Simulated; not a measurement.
# Cu-63 nuclear quadrupole resonance in ZnCu₂SiS₄

Cell: a computed structure from the Materials Project (it need not be an observed phase).

Space group Pc (No. 7); a = 6.0999, b = 6.3568, c = 9.5567 Å, β = 129.65°.

```
site  Wyckoff  site symmetry       x       y       z
  Zn       2a              1  0.1469  0.6736  0.7294
  Si       2a              1  0.3890  0.1740  0.9760
 Cu5       2a              1  0.6454  0.6742  0.2232
 Cu7       2a              1  0.8889  0.8470  0.9726
  S9       2a              1  0.5159  0.6687  0.7161
 S11       2a              1  0.0293  0.6739  0.2348
 S13       2a              1  0.7366  0.1759  0.9724
 S15       2a              1  0.2704  0.8585  0.9798
```

One atom of each set is listed.

Method: Kohn–Sham DFT, PBE, plane waves and PAW (field gradients read without the response of the frozen cores, which leaves them typically 4 to 6 % off), scalar-relativistic, 420 eV cutoff, Γ-centred 6×5×4 k-points, Fermi–Dirac smearing 0.02 eV.

Cu-63: I = 3/2, Q = -220.0 mb (year-2017 value). Static lattice, zero field.

Q: Predict the zero-field Cu-63 lines of each site.

A: For I = 3/2 there is one line, ν = (|C_Q|/2)(1 + η²/3)^½.

```tsv
site	atoms	V_zz (10²¹ V/m²)	C_Q (MHz)	η	line frequencies (MHz)
Cu5	2	1.54	-8.22	0.91	4.65
Cu7	2	1.43	-7.61	0.60	4.03
```

Q: And for 65Cu (I = 3/2, Q = -204.0 mb) on Cu5?

A: C_Q scales with Q to -7.62 MHz, with lines at 4.31 MHz.

Cost: the run behind this (16 atoms in its input) needed 3.1 min (wall time) on one thread of Arm Neoverse V2. Command: `dft run input.yaml --threads 1 --pin off --max-ram 3072MiB --backend cpu --events-out ev --progress --plain --runs-dir out`. The host was shared with other jobs. The program was a development build.
